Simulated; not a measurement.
## TiS2: strain and displacement

```
Ti S
1.0
     3.41200    0.00000    0.00000
    -1.70600    2.95488    0.00000
     0.00000    0.00000    5.69500
Ti S
1 2
Direct
  0.00000 0.00000 0.00000
  0.33333 0.66667 0.25000
  0.66667 0.33333 0.75000
```

Atom numbers follow the list: Ti1, S2, S3.

The geometry is COD entry 1537865, unchecked; take it as a test cell. It is an old determination, and later ones may differ.

All numbers below come from an electronic-structure code, DFT, PBEsol, all-electron LAPW, scalar-relativistic.

Numerical set-up: a Γ-centred 14×14×7 k mesh, Fermi–Dirac smearing of 0.05 eV, basis error target 1 meV/atom, no spin polarisation.

The unchanged cell is at -3.54 GPa.

In a metal, stresses and small energies carry noise from the k mesh.

x, y and z are the Cartesian axes of the cell as listed; fractional coordinates follow a strain, and an engineering shear is twice the off-diagonal strain component.

Q: One change gave: energy change +1 meV/atom; stress change (xx, yy, zz, yz, xz, xy) 0.19, -0.15, 0.02, -0.75, -0.59, -0.39 GPa, compression positive; change of the force on S3 (0.063, 0.083, -0.002) eV/Å. Which change was it?
A. equal xy, yz and zx engineering shear strains of +3 %
B. equal xy, yz and zx engineering shear strains of +2 %
C. equal xy, yz and zx engineering shear strains of -2 %
D. equal xy, yz and zx engineering shear strains of +1 %
E. equal xy, yz and zx engineering shear strains of -1 %
F. equal xy, yz and zx engineering shear strains of -3 %

A: D. For equal xy, yz and zx engineering shear strains of -3 %: energy change +9 meV/atom; stress change (xx, yy, zz, yz, xz, xy) -0.46, 0.75, 0.16, 2.32, 1.66, 1.15 GPa, compression positive; change of the force on S2 (0.181, 0.258, 0.023) eV/Å. For equal xy, yz and zx engineering shear strains of -1 %: energy change +1 meV/atom; stress change (xx, yy, zz, yz, xz, xy) -0.17, 0.20, 0.02, 0.76, 0.57, 0.39 GPa, compression positive; change of the force on S2 (0.062, 0.084, 0.003) eV/Å. For equal xy, yz and zx engineering shear strains of +2 %: energy change +4 meV/atom; stress change (xx, yy, zz, yz, xz, xy) 0.39, -0.26, 0.07, -1.50, -1.19, -0.77 GPa, compression positive; change of the force on S2 (-0.128, -0.163, 0.010) eV/Å. For equal xy, yz and zx engineering shear strains of -2 %: energy change +4 meV/atom; stress change (xx, yy, zz, yz, xz, xy) -0.33, 0.45, 0.07, 1.53, 1.13, 0.77 GPa, compression positive; change of the force on S2 (0.122, 0.170, 0.010) eV/Å. For equal xy, yz and zx engineering shear strains of +3 %: energy change +9 meV/atom; stress change (xx, yy, zz, yz, xz, xy) 0.60, -0.31, 0.16, -2.23, -1.81, -1.16 GPa, compression positive; change of the force on S3 (0.195, 0.243, -0.022) eV/Å.

Run times: 7 timed runs behind this (inputs of 3 atoms) needed 48 s to 3 min of wall time each (median 2.8 min), on one thread of Arm Neoverse V2 or Intel Xeon Platinum 8488C (Sapphire Rapids). Launch command: `dft run input.yaml --threads 1 --pin off --max-ram 6144MiB --backend cpu --events-out ev --progress --plain --runs-dir out`. The hosts were shared, so the times are rough. The program was a development build.
